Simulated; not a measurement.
Runs of the program on EuF2. The structure is cubic, space group Fm-3m (No. 225). The conventional cell has a = 5.796 Å, b = 5.796 Å, c = 5.796 Å, α = 90.00°, β = 90.00°, γ = 90.00°. Eu (site symmetry m-3m) is surrounded by 8 F at 2.51 Å. Around F (site symmetry -43m) lie 4 Eu at 2.51 Å.

| task | level | U | points for each segment of the path | hubbard projectors | double counting | gap on the mesh (eV) | pressure (GPa) | moment (μB) |
| --- | --- | --- | --- | --- | --- | --- | --- | --- |
| band structure | PBEsol+U | Eu f U = 3 eV | 14 | ortho-atomic (the default) | fll (the default) | (c) | -0.5 | 7.00 |
| band structure | PBEsol+U | Eu f U = 4 eV | 14 | ortho-atomic (the default) | fll (the default) | 1.36 | (a) | 7.00 |
| band structure | PBEsol+U | Eu f U = 2 eV | 14 | ortho-atomic (the default) | fll (the default) | 0.42 | -0.7 | 7.00 |
| band structure | PBEsol+U | Eu f U = 5 eV | 14 | ortho-atomic (the default) | fll (the default) | 1.83 | -0.1 | 7.00 |
| band structure | PBEsol+U | Eu f U = 1 eV | 14 | ortho-atomic (the default) | fll (the default) | none | -1.0 | 7.00 |
| band structure | PBEsol | - | 14 | - | - | none | -1.3 | 7.00 |
| band structure | PBEsol+U | Eu f U = 6 eV | 14 | ortho-atomic (the default) | fll (the default) | (b) | 0.0 | 7.00 |

Alike in all rows: potentials or basis built-in PAW; spin collinear, ferromagnetic start; cell as given; k mesh 8 × 8 × 8; cutoff (eV) 420; smearing fermi-dirac 0.05 eV.

Task: Estimate the missing entries.

Result: (a) -0.3; (b) 2.30; (c) 0.89.

Caveats: spin-orbit coupling is left out, which moves the levels of the heavy elements; a cell with one magnetic atom can't hold antiferromagnetic order, which such compounds often take; the PAW data sets come from PBE, with cores solved anew for the run's functional, which leaves a small shift of forces and pressure; the magnetic or orbital state may not be the lowest (some runs); without U or exact exchange the f levels are misplaced, which can close gaps and shift moments and volumes (some runs).

A k mesh can miss the band edges, and the runs leave out spin-orbit coupling on Eu.

A gap of «none» marks a metal or a gap under the smearing width.

Not every run made on this cell is shown here.

Wall time of the runs with 3 atoms in the input: PBEsol+U band structure (6 runs), 5.5 to 11 s each on 2 threads of Intel Xeon Platinum 8488C (Sapphire Rapids); PBEsol band structure, 9.1 s on 2 threads of Arm Neoverse V1. Launch command: `dft run input.yaml --threads 2 --pin off --max-ram 5632MiB --backend cpu --events-out ev --progress --plain --runs-dir out`. The times give a sense of scale, and aren't a controlled comparison. The hosts were shared, so the times are rough. The program was a development build.
